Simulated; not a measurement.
**Band structure of Ac$_{2}$O$_{3}$**

```
Ac O
1.0
     4.08000    0.00000    0.00000
    -2.04000    3.53338    0.00000
     0.00000    0.00000    6.30000
Ac O
2 3
Cartesian
  0.0000 2.3556 1.4805
  2.0400 1.1778 4.8195
  0.0000 0.0000 0.0000
  0.0000 2.3556 3.9690
  2.0400 1.1778 2.3310
```

Atom numbers follow the list: Ac1, Ac2, O3, O4, O5.

The geometry is COD entry 2310018, unchecked; take it as a test cell. It is an old determination, and later ones may differ.

No spin–orbit coupling, which matters for the heavy atoms here.

Theory: DFT, PBE, all-electron LAPW, scalar-relativistic.

Sampling and basis: a Γ-centred 6×6×4 k mesh, Fermi–Dirac smearing of 0.03 eV, basis error target 1 meV/atom, no spin polarisation.

Points in fractions of the reciprocal vectors of this cell: Γ (0, 0, 0), M (0.5, 0, 0), K (0.333, 0.333, 0), A (0, 0, 0.5), L (0.5, 0, 0.5), H (0.333, 0.333, 0.5). The path joins them by straight lines in the order Γ–M–K–Γ–A–L–H–A–L; legs that retrace an earlier one aren't tabulated. Energies are in eV from the top of the valence band.

Q: List the levels at A between -8 and 6 eV.

A: -2.73, -2.71 (×2), -1.51 (×2), -1.37, -1.27, -0.80 (×2), 4.79 (×2), 5.14, 5.47.

Q: List the levels at H between -8 and 6 eV.

A: -2.36 (×2), -1.90, -1.19 (×2), -0.80, -0.65 (×2), -0.17, 4.81, 5.03, 5.34 (×2).

Q: List the levels at L between -8 and 6 eV.

A: -3.21, -1.96, -1.61, -1.49, -1.20, -0.88, -0.75, -0.35, -0.29, 4.23, 5.14.

Q: What is the band gap?

A: 3.38 eV, indirect from K (0.333, 0.333, 0) to M (0.5, 0, 0).

Run time: the run behind this (5 atoms in its input) took 25 s of wall time on 2 threads (processor not recorded). The program was a development build.
